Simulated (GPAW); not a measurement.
# HgTe (Coloradoite) (F-43m) in GPAW: further runs, part 2 of 2

GPAW 26.7.0. Earlier steps stand in the parts before.

## Step 5: Band structure, revTPSS, spin-orbit coupling, no magnetisation

run.py reads:

```python
import numpy as np
from ase.dft.bandgap import bandgap
from ase.io import write
from ase.spacegroup import crystal
from ase.units import GPa
from gpaw import GPAW, PW
from gpaw.spinorbit import soc_eigenstates

# Hg 4a
# Te 4c
atoms = crystal(['Hg', 'Te'],
                basis=[[0.0, 0.0, 0.0],
                       [0.25, 0.25, 0.25]],
                spacegroup=216, setting=1,  # F-43m
                cellpar=[6.429, 6.429, 6.429, 90.0, 90.0, 90.0],
                primitive_cell=True)

calc = GPAW(mode=PW(600),
            xc='MGGA_X_REVTPSS+MGGA_C_REVTPSS',
            kpts={'size': (6, 6, 6), 'gamma': True},
            occupations={'name': 'fermi-dirac', 'width': 0.05},
            nbands=18,
            convergence={'density': 1e-05, 'energy': 1e-05},
            eigensolver='davidson',
            maxiter=150,
            txt='gpaw.txt')
atoms.calc = calc
energy = atoms.get_potential_energy()
forces = atoms.get_forces()
stress = atoms.get_stress()
calc.write('gs.gpw')
write('result.traj', atoms)
print(f'Energy: {energy:.6f} eV')
print('Forces (eV/A):')
print(forces.round(4))
print('Stress (GPa):', (stress / GPa).round(3))
print('Fermi level:', round(calc.get_fermi_level(), 4), 'eV')
print(f'Gap: {bandgap(calc)[0]:.4f} eV, direct: {bandgap(calc, direct=True)[0]:.4f} eV')

path = atoms.cell.bandpath('GXWKGLUWLK,UX', npoints=60, eps=1e-4)
bs_calc = calc.fixed_density(kpts=path, symmetry='off', nbands=31,
                             convergence={'bands': 'CBM+6.0', 'eigenstates': 1e-6}, txt='bands.txt')
bs = bs_calc.band_structure()
bs.write('bs.json')
print(f'Gap on the path: {bandgap(bs_calc)[0]:.4f} eV')

soc = soc_eigenstates(bs_calc, theta=90, phi=45, ignore_xc_potential=True)
np.savetxt('soc_bands.dat', soc.eigenvalues(), fmt='%.4f')
mesh = soc_eigenstates('gs.gpw', theta=90, phi=45, ignore_xc_potential=True)
np.savetxt('soc_mesh.dat', mesh.eigenvalues(), fmt='%.4f')
print('Fermi level with spin-orbit coupling:', round(mesh.fermi_level, 4), 'eV')
```

Potentials or basis: GPAW PAW data sets (gpaw-data 1.2.1), pw.

Command:

```sh
$ OMP_NUM_THREADS=1 python run.py
```

gpaw.txt:

```text
__  _  _
 | _ |_)|_||  |
 |__||  | ||/\| - 26.7.0

Input parameters:
  mode=PW(ecut=600.0),
  convergence={'density': 1e-05, 'energy': 1e-05},
  eigensolver=Davidson(niter=2),
  kpts=MonkhorstPack(size=(6, 6, 6), gamma=True),
  maxiter=150,
  nbands=18,
  occupations=Occupations(name='fermi-dirac', width=0.05),
  xc=XC(name='MGGA_X_REVTPSS+MGGA_C_REVTPSS')

Diagonalizing LCAO Hamiltonian
Converting LCAO to pw mode

            Te

       Hg

Atoms  # Å, Bohr magnetons
|   | symbol |        x |        y |        z |    initial magnetic moments |
|---|--------|----------|----------|----------|-----------------------------|
| 0 |     Hg | 0.000000 | 0.000000 | 0.000000 | ( 0.0000,  0.0000,  0.0000) |
| 1 |     Te | 1.607250 | 1.607250 | 1.607250 | ( 0.0000,  0.0000,  0.0000) |

Unit cell  # Å
| periodic |        x |        y |        z |  lengths |    angles |
|----------|----------|----------|----------|----------|-----------|
[... 191 lines left out ...]
  Kinetic:          25.900840
  Coulomb:         -21.051080
  Zero:             -1.793601
  External:          0.000000
  Xc:               76.189715
  Entropy:          -0.000946
  Spinorbit:         0.000000
  ----------------------------
  Free energy:      79.244927
  Extrapolated:     79.245401

dipole moment: (-27.045272, -27.045272, -27.045272)  # |e|*Ang

Fermi level: 4.641
Eigenvalues  # (at kpt = [0.000, 0.000, 0.000])
| band index |      eig [eV] | occ [0-2] |
|------------|---------------|-----------|
|          0 |       -59.319 |     2.000 |
|        ... |               |           |
|          5 |        -3.003 |     2.000 |
|          6 |        -3.003 |     2.000 |
|          7 |        -2.486 |     2.000 |
|          8 |        -2.486 |     2.000 |
|          9 |         4.197 |     2.000 |
|         10 |         4.605 |     1.346 |
|         11 |         4.605 |     1.346 |
|         12 |         4.605 |     1.346 |
|         13 |         8.946 |     0.000 |
|         14 |         8.946 |     0.000 |
|         15 |         8.946 |     0.000 |
|         16 |        11.221 |     0.000 |
|         17 |        14.473 |     0.000 |

No gap
No difference between direct/indirect transitions

Forces  # eV/Ang
|        x |       y |        z |
|----------|---------|----------|
|  0.00000 | 0.00000 |  0.00000 |  # Hg   0
| -0.00000 | 0.00000 | -0.00000 |  # Te   1

Stress tensor  # eV/Ang^3
|         x |         y |         z |
|-----------|-----------|-----------|
| -0.018423 | -0.000000 | -0.000000 |
| -0.000000 | -0.018423 |  0.000000 |
| -0.000000 |  0.000000 | -0.018423 |

# Writing to gs.gpw (mode='')
```

stdout:

```text
Energy: 79.245401 eV
Forces (eV/A):
[[ 0.  0.  0.]
 [-0.  0. -0.]]
Stress (GPa): [-2.952 -2.952 -2.952  0.    -0.    -0.   ]
Fermi level: 4.6414 eV
Gap: 0.0000 eV, direct: 0.0000 eV
Gap on the path: 0.0000 eV
Fermi level with spin-orbit coupling: 4.9243 eV
```

bands.txt:

```text
Diagonalizing LCAO Hamiltonian
Converting LCAO to pw mode
convergence criteria:
- Maximum integral of absolute [eigenst]ate change: 1e-06 eV^2 / valence electron
maximum number of iterations: 150

SCF iterations
|iter     | |      energy | eigst |  dens |
|---------|-|-------------|-------|-------|
[... 69 lines left out ...]
         [0.42857143, 0.42857143, 0.64285714],
         [0.41071429, 0.41071429, 0.67857143],
         [0.39285714, 0.39285714, 0.71428571],
         [0.375     , 0.375     , 0.75      ],
         [0.625     , 0.25      , 0.625     ],
         [0.59375   , 0.1875    , 0.59375   ],
         [0.5625    , 0.125     , 0.5625    ],
         [0.53125   , 0.0625    , 0.53125   ],
         [0.5       , 0.        , 0.5       ]])),
  maxiter=150,
  nbands=31,
  occupations=Occupations(name='fermi-dirac', width=0.05),
  symmetry=Symmetry(point_group=False, time_reversal=False),
  xc=XC(name='MGGA_X_REVTPSS+MGGA_C_REVTPSS')
```

What came out:

```
Free energy             : 79.2449 eV
Pressure                : 3.0 GPa
Band gap along the path : none (metal or under the smearing width)
```

Levels at the corners of the path, in eV from the Fermi level:
```csv
point,band 20,band 21,band 22,band 23,band 24,band 25,band 26,band 27,band 28,band 29
Γ,-0.84,-0.73,-0.73,-0.01,-0.01,-0.01,-0.01,3.18,3.19,4.55
X,-5.70,-2.78,-2.78,-2.61,-2.61,1.70,1.70,2.21,2.21,8.01
W,-5.72,-3.28,-3.04,-2.93,-2.88,2.78,3.24,4.31,4.37,4.75
K,-5.63,-3.38,-3.36,-2.28,-2.25,1.97,2.13,3.76,3.85,6.56
Γ,-0.84,-0.73,-0.73,-0.01,-0.01,-0.01,-0.01,3.18,3.19,4.55
L,-5.89,-1.63,-1.63,-1.02,-1.02,0.56,0.56,4.58,4.59,5.12
U,-5.63,-3.38,-3.36,-2.28,-2.25,1.97,2.13,3.76,3.85,6.57
W,-5.72,-3.28,-3.04,-2.93,-2.88,2.78,3.24,4.31,4.37,4.75
L,-5.89,-1.63,-1.63,-1.02,-1.02,0.56,0.56,4.58,4.59,5.12
K,-5.63,-3.38,-3.36,-2.28,-2.25,1.97,2.13,3.76,3.85,6.56
U,-5.63,-3.38,-3.36,-2.28,-2.25,1.97,2.13,3.76,3.85,6.57
X,-5.70,-2.78,-2.78,-2.61,-2.61,1.70,1.70,2.21,2.21,8.01
```

Caveat: spin-orbit coupling was added after a scalar SCF, so levels and gaps hold it while energy, forces, pressure and moments don't; this program's spin-orbit splittings come out too wide for heavy elements; the PAW data sets were made with another functional, which shifts forces and pressure a little.

## Step 6: Equation of state, C09-vdW

run.py reads:

```python
from ase.eos import EquationOfState
from ase.io import Trajectory, read
from ase.units import GPa
from gpaw import GPAW, PW

atoms = read('POSCAR')

traj = Trajectory('eos.traj', 'w')
volumes, energies = [], []
for x in [0.94, 0.96, 0.98, 1.0, 1.02, 1.04, 1.06]:
    a = atoms.copy()
    a.set_cell(atoms.cell * x**(1 / 3), scale_atoms=True)
    calc = GPAW(mode=PW(600),
                xc={'name': 'C09-vdW', 'backend': 'libvdwxc'},
                kpts={'size': (6, 6, 6), 'gamma': True},
                occupations={'name': 'fermi-dirac', 'width': 0.05},
                nbands=18,
                convergence={'density': 1e-05, 'energy': 1e-05},
                maxiter=150,
                txt=f'eos-{x:.2f}.txt')
    a.calc = calc
    energies.append(a.get_potential_energy(force_consistent=True))
    volumes.append(a.get_volume())
    calc.write(f'eos-{x:.2f}.gpw')
    traj.write(a)
    print(f'{x:.2f} {volumes[-1]:10.4f} A^3 {energies[-1]:14.6f} eV', flush=True)

v0, e0, B = EquationOfState(volumes, energies, eos='birchmurnaghan').fit()
print(f'V0 = {v0:.4f} A^3, E0 = {e0:.6f} eV, B0 = {B / GPa:.2f} GPa')
```

POSCAR reads:

```
HgTe
1.0
    0.0000000000      3.2145000000      3.2145000000
    3.2145000000      0.0000000000      3.2145000000
    3.2145000000      3.2145000000      0.0000000000
Hg Te
1 1
Direct
    0.0000000000      0.0000000000      0.0000000000
    0.7500000000      0.7500000000      0.7500000000
```

Potentials or basis: GPAW PAW data sets (gpaw-data 1.2.1), pw.

Command:

```sh
$ OMP_NUM_THREADS=1 python run.py
```

It converged, with:

- Equilibrium volume: 35.18 Å³/atom (rough: see the caveat)
- Bulk modulus: 41 GPa (rough)

Energy against volume, from the lowest point:
```csv
volume (Å³/atom),energy (meV/atom)
31.223,72.37
31.887,47.99
32.551,29.31
33.215,15.68
33.880,6.60
34.544,1.54
35.208,0.00
```

Caveat: the minimum lies near or beyond the end of the volumes run; the PAW data sets were made with another functional, which shifts forces and pressure a little.

## Step 7: Summary

```csv
task,level,potentials or basis,spin,eigensolver,band path,band points,spin axis theta (degrees),spin axis phi (degrees),V0 of scaled cells (Å³/atom),B0 (GPa)
equation of state,BEEF-vdW,"GPAW PAW data sets (gpaw-data 1.2.1), pw",off,-,-,-,-,-,-,-
equation of state,AM05+D4,"PAW data sets generated in the run's folder for this functional, pw",off,-,-,-,-,-,34.12,42
equation of state,PBEsol+D4,"PAW data sets generated in the run's folder for this functional, pw",off,-,-,-,-,-,33.74,45
band structure,revTPSS,"GPAW PAW data sets (gpaw-data 1.2.1), pw","SOC, no magnetisation",davidson,"GXWKGLUWLK,UX",60,90,45,-,-
equation of state,C09-vdW,"GPAW PAW data sets (gpaw-data 1.2.1), pw",off,-,-,-,-,-,-,-
```

Alike in all rows: cell as given; k mesh 6 × 6 × 6; cutoff (eV) 600; smearing fermi-dirac 0.05 eV.

Caveats: the PAW data sets were made with another functional, which shifts forces and pressure a little (some runs); the minimum lies near or beyond the end of the volumes run (some runs); spin-orbit coupling was added after a scalar SCF, so levels and gaps hold it while energy, forces, pressure and moments don't (some runs); this program's spin-orbit splittings come out too wide for heavy elements (some runs).

Total energies depend on the potentials used, so only differences within one code and one set of settings carry meaning.

## Step 8: Against experiment

Step 3. A measured bulk modulus of HgTe is 43 GPa (a printed reference work, monograph); the calculated 42 GPa misses it by -1.4 %. The fit is for a static lattice scaled at fixed shape and fixed fractional positions.

Step 4. Measured bulk modulus of HgTe: 43 GPa (a printed reference work, monograph). This calculation gives 45 GPa (+5.6 %). The fit is for a static lattice scaled at fixed shape and fixed fractional positions.
